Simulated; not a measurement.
A crystal relaxed with r2SCAN in a plane-wave code has space group R-3m:H (No. 166) and a = 3.889 Å, c = 21.102 Å.

```tsv
atom	site	x	y	z
Sr	6c	0.3333	0.6667	0.8969
N	3b	0.6667	0.3333	0.8333
Xx	3a	0.0000	0.0000	0.0000
```

r2SCAN gives a direct gap of 2.21 eV at F. The HSE06 gap is direct at F: 2.92 eV. With PBE the gap is 1.91 eV and direct, at F. Meshes: r2SCAN 8×8×8, HSE06 6×6×6, PBE 8×8×8. r2SCAN's ε∞ is 4.4 along x and y, 4.0 along z.

Task: Which element is Xx?
A. Cl
B. F
C. I
D. H

Result: A. Xx is Cl: a 4-atom cell of Sr2NCl started from a crystallographic database. Sr is surrounded by 3 N at 2.61 Å and 3 Cl at 3.13 Å; N is surrounded by 6 Sr at 2.61 Å; Cl is surrounded by 6 Sr at 3.13 Å.

The values are computed, spin-unpolarised, and not measurements.

Time and hardware: 8 timed runs behind this (inputs of 4 atoms) took 3.5 s to 4.3 min of wall time each (median 34 s), on 2 threads of Arm Neoverse V2. The hosts were shared with other jobs. The program was a development build.
